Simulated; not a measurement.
YAu: pressure against volume per atom

All results are calculated. Periodic Kohn-Sham DFT of a crystal at fixed atoms; pressure and stress are positive in compression; the energy is the free energy less that of spherical unpolarised free atoms; site moments are those in the method's own spheres, positive along +z.

Cell of the first row (space group Pm-3m, No. 221):
```
YAu
1.0
      3.4870     0.0000     0.0000
      0.0000     3.4870     0.0000
      0.0000     0.0000     3.4870
Y Au
1 1
Direct
  0.50000 0.50000 0.50000
  0.00000 0.00000 0.00000
```

Settings of every row: method frozen-core PAW; functional PBE; relativity scalar; k mesh 10x10x10; filling fermi-dirac; smearing width 0.05 eV; wave cutoff 420 eV; paw set soft_2.

Atom start moment: 0 on all atoms.

Limits: no spin-orbit coupling on heavy atoms.

```
row  volume per atom (Å³)  pressure (GPa)
  1                21.199          10.988
  2                21.864           7.152
  3                 22.54               ?
  4                23.216            0.96
  5                23.892          -1.476
```

Question: what pressure should row 3 give?

Worked fit of pressure. Take u = (V_r/V)^(2/3) − 1 with V_r = 22.54 Å³ an atom, which is twice the finite (Eulerian) strain; such expansions in the strain, on which the Birch-Murnaghan equation of state is built, carry the rest volume and the bulk modulus. The shown rows have u = 0.04174, 0.02051, -0.01951, -0.03809. Least squares give pressure = 3.8124 + 154.556 × u + 414.47 × u² GPa; a straight line predicts inner rows, each left out in turn, worse (root mean square 0.38 against 0.013 GPa). The rows lie off it by 0.002, -0.005, 0.005, -0.003 (root mean square 0.004 GPa). The pressure vanishes at u = -0.0266, or V = 23.47 Å³ an atom, and there the bulk modulus at fixed shape and fractions is B = −V dP/dV = (2/3)(1 + u) dP/du = 86 GPa. The withheld row has u = 0, so the fit gives 3.8124 + 154.556 × (0) + 414.47 × (0)² = 3.812 GPa.

The calculation gave 3.813 GPa. The fit lies 0.001 GPa (0.008 % of the column's range) below it, one unit of the last digit.

Time and hardware: 5 timed runs behind this (inputs of 2 atoms) took 3.9 to 11 s of wall time each (median 5.2 s), on one thread (processor not recorded). Launch command: `dft run input.yaml --threads 1 --pin off --max-ram 2048MiB --backend cpu --events-out ev --progress --plain --runs-dir out`. The program was a development build.
